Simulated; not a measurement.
Runs of the program on SnS. It takes space group F-43m (No. 216, cubic). Conventional cell: a = 6.530 Å, b = 6.530 Å, c = 6.530 Å, α = 90.00°, β = 90.00°, γ = 90.00°. Sn (site symmetry -43m) is surrounded by 4 S at 2.83 Å. Around S (site symmetry -43m) lie 4 Sn at 2.83 Å. Measurements of this composition are mostly on another form, of space group No. 62.

```tsv
task	level	potentials or basis	cell	k mesh	cutoff (eV)	share of exact exchange	screening of exact exchange	basis error allowed	pressure (GPa)	relaxed volume (Å³/atom)
relaxation of cell and atoms	LDA	all-electron LAPW, scalar-relativistic	relaxed	7 × 7 × 7	-	-	-	0.001 eV/atom	0.0	(a)
relaxation of cell and atoms	RPBE	all-electron LAPW, scalar-relativistic	relaxed	7 × 7 × 7	-	-	-	0.001 eV/atom	0.0	36.10
relaxation of cell and atoms	PBE	all-electron LAPW, scalar-relativistic	relaxed	7 × 7 × 7	-	-	-	0.001 eV/atom	0.0	34.73
single point	HSE(alpha, omega)	all-electron PAW datasets made for the crystal	as given	4 × 4 × 4	270	0.5	0.2 1/A	-	(b)	-
relaxation of cell and atoms	BLYP	all-electron LAPW, scalar-relativistic	relaxed	7 × 7 × 7	-	-	-	0.001 eV/atom	0.0	36.81
```

Alike in all rows: no spin polarisation; smearing fermi-dirac 0.05 eV.

**Question.** Fill in the values left out.

**Answer.** (a) 31.95; (b) -1.2.

The runs don't all hold the same shells in valence.

Wall time of the runs with 2 atoms in the input: PBE cell relaxation, 15 s; RPBE cell relaxation, 20 s; BLYP cell relaxation, 21 s; LDA cell relaxation, 23 s; HSE(alpha single point, 49 s. They ran on one thread of Arm Neoverse V2. Each time covers all that its run computed. The hosts were shared, so the times are rough. The program was a development build.
